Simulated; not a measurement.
Input of a run:

The input input.yaml:

```yaml
crystal:
  lattice:
    - [3.3211509288, 0.0, 0.0]
    - [-1.6605754644, 2.8762010742, 0.0]
    - [0.0, 0.0, 36.0444960177]
  atoms:
    - { symbol: Mo, position: [0.3333333333, 0.6666666667, 0.09443561] }
    - { symbol: Mo, position: [0.3333333333, 0.6666666667, 0.71745769] }
    - { symbol: Mo, position: [0.6666666667, 0.3333333333, 0.28254231] }
    - { symbol: Mo, position: [0.6666666667, 0.3333333333, 0.90556439] }
    - { symbol: Se, position: [0.6666666667, 0.3333333333, 0.04853547] }
    - { symbol: Se, position: [0.6666666667, 0.3333333333, 0.67161691] }
    - { symbol: Se, position: [0.3333333333, 0.6666666667, 0.2366364] }
    - { symbol: Se, position: [0.3333333333, 0.6666666667, 0.85966561] }
    - { symbol: Se, position: [0.6666666667, 0.3333333333, 0.14033439] }
    - { symbol: Se, position: [0.6666666667, 0.3333333333, 0.7633636] }
    - { symbol: Se, position: [0.3333333333, 0.6666666667, 0.32838309] }
    - { symbol: Se, position: [0.3333333333, 0.6666666667, 0.95146453] }
hamiltonian:
  xc: lda
  pseudopotentials: { kind: paw }
kpoints:
  mp_grid: { grid: [9, 9, 1] }
  band_path:
    path:
      - [[0.0, 0.0, 0.0], [0.5, 0.0, 0.0], [0.3333333333, 0.3333333333, 0.0], [0.0, 0.0, 0.0], [0.0, 0.0, 0.5], [0.5, 0.0, 0.5], [0.3333333333, 0.3333333333, 0.5], [0.0, 0.0, 0.5]]
      - [[0.5, 0.0, 0.5], [0.5, 0.0, 0.0]]
      - [[0.3333333333, 0.3333333333, 0.0], [0.3333333333, 0.3333333333, 0.5]]
    npoints: 10
scf:
  occupations: { method: fermi_dirac, width: 0.05 }
  n_extra_bands: 30
output:
  forces: true
  stress: true
  eigenvalues: true
  fatbands: false
```

Potentials or basis: built-in PAW.

Command:

```console
$ dft run input.yaml --threads 4 --pin off --max-ram 11264MiB --backend cpu --events-out ev --progress --plain --runs-dir out
```

Task: Estimate the band gap along the path.

Result: 1.11 eV, indirect (least direct gap 1.38 eV).

Task: What does it give for the band gap on the k mesh?

Result: 1.16 eV, indirect (least direct gap 1.38 eV).

Task: What does it give for the largest force?

Result: 0.405 eV/Å.

Forces on the atoms (eV/Å):
```
Mo   0.000  0.000 -0.002
Mo   0.000  0.000  0.015
Mo   0.000  0.000 -0.015
Mo   0.000  0.000  0.002
Se   0.000  0.000  0.325
Se   0.000  0.000  0.405
Se   0.000  0.000  0.322
Se   0.000  0.000  0.323
Se   0.000  0.000 -0.323
Se   0.000  0.000 -0.322
Se   0.000  0.000 -0.405
Se   0.000  0.000 -0.325
```

Caveat: the PAW data sets come from PBE, with cores solved anew for the run's functional, which leaves a small shift of forces and pressure. A hybrid or GW would open this gap; LDA tends to underestimate it.

The LDA band structure behind this (12 atoms in its input) took 45 s of wall time on 4 threads of Arm Neoverse V1, with a peak memory of 2.2 GiB. The host was shared with other jobs. The program was a development build.
